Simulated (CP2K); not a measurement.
## HgF2 under changes of volume

One of the cells (14.169 Å³/atom); the others are scaled copies at fixed shape and fractional positions:

```
Hg F
1.0
     3.91737    0.00000    0.00000
     1.95869    3.39254    0.00000
     1.95869    1.13085    3.19852
Hg F
1 2
Direct
  0.00000 0.00000 0.00000
  0.75000 0.75000 0.75000
  0.25000 0.25000 0.25000
```

- Program: CP2K 2026.2
- Functional: PBEsol
- Potentials or basis: POTENTIAL_UZH Hg GTH-PBE-q12, F GTH-PBE-q7; DZVP-MOLOPT-PBE-GTH basis
- Density cutoff: 10204 eV
- k mesh: 8 × 8 × 8
- Occupations: fermi-dirac, width 0.05 eV
- Spin: no spin polarisation

| volume (Å³/atom) | energy over the lowest point (meV/atom) | pressure (GPa) | gap on the mesh (eV) |
| --- | --- | --- | --- |
| 13.319 | 30.97 | 9.9 | 0.66 |
| 13.603 | ? | ? | ? |
| 13.886 | 7.12 | 4.3 | 0.67 |
| 14.169 | 1.62 | 2.0 | 0.67 |
| 14.453 | 0.00 | -0.1 | 0.67 |
| 14.736 | 1.82 | -1.9 | 0.68 |
| 15.019 | 6.70 | -3.6 | 0.68 |

Q: What does the run at 13.603 Å³/atom give?

A: Energy over the lowest point 16.14 meV/atom; pressure 6.9 GPa; gap on the mesh 0.66 eV.

Worked out: A Birch-Murnaghan fit of order 3 (a polynomial in V^(-2/3)) to the other rows has its minimum at 14.44 Å³/atom with B0 = V·E''(V) = 100 GPa and B' = 3.9. It gives 16.71 meV/atom at 13.603 Å³/atom, against the run's 16.14, and -dE/dV = 6.7 GPa, against 6.9. A straight line through the other rows of the gap, of slope 0.164 eV per unit of ln V (its deformation potential), gives 0.66 eV, against the run's 0.66.

Energies are extrapolated to zero smearing.

Caveats: the potentials were made for another functional, which shifts forces and pressure; spin-orbit coupling is left out, which moves the levels of the heavy elements; the basis of atomic orbitals isn't converged, which shifts pressures, moduli and gaps.

Timing: 7 timed runs behind this (PBEsol single point; inputs of 3 atoms) took 19 to 25 s of wall time each (median 20 s), on 2 threads of Arm Neoverse V2. Launch command: `OMP_NUM_THREADS=2 cp2k.psmp -i hgf2_eos.inp -o hgf2_eos.out`. The hosts were shared with other jobs.
